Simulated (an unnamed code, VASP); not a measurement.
Two plane-wave programs on AsPt3

```xyz
4
Lattice="3.9869 0.0000 0.0000 0.0000 3.9869 0.0000 0.0000 0.0000 3.9869" Properties=species:S:1:pos:R:3 pbc="T T T"
Pt    1.9934    1.9934    0.0000
Pt    1.9934    0.0000    1.9934
Pt    0.0000    1.9934    1.9934
As    0.0000    0.0000    0.0000
```

Change from the starting cell: volume scaled by 0.98.

Alike in both runs: task single point; functional PBE; k mesh 7 × 7 × 7; occupations fermi-dirac, width 0.05 eV; no spin polarisation.

|  | VASP | unnamed code |
| --- | --- | --- |
| version | VASP 6.6.1 | unnamed code |
| potentials or method | VASP PAW PBE potentials, release 64 (Pt, As) | unnamed-code PAW |
| plane-wave cutoff (eV) | 520 | 420 |
| valence electrons in the cell | 35 | 69 |

VASP gave:

```
gap on the k mesh at the Fermi level (eV) : none
pressure (GPa)                            : 3.4
```

Question: What did the unnamed code give for the same quantities?

Answer: gap on the k mesh at the Fermi level (eV): none; pressure (GPa): 3.7.

A gap of «none» marks a metal or a gap that the smearing closes. The functional is the same, so the differences come from potentials, cutoffs and numerics. The two sets of potentials don't hold the same shells in valence.

Spin-orbit coupling is left out, which matters for the levels of Pt.

How long it took:

|  | VASP | unnamed code |
| --- | --- | --- |
| wall time | not given | 1.6 s |
| run on | 1 core | 2 threads |
| processor | AMD EPYC 9R45 (Zen 5) | Intel Xeon Platinum 8259CL (Skylake/Cascade Lake) |
| launch command | `mpirun -np 1 vasp_std > vasp.out` | `dft run input.yaml --threads 2 --pin off --max-ram 5120MiB --backend cpu --events-out ev --progress --plain --runs-dir out` |

Each time is that of a single run on a shared host, so it is rough. A run may also have computed things that aren't shown. The unnamed code was a development build. These times show the scale of the cost.
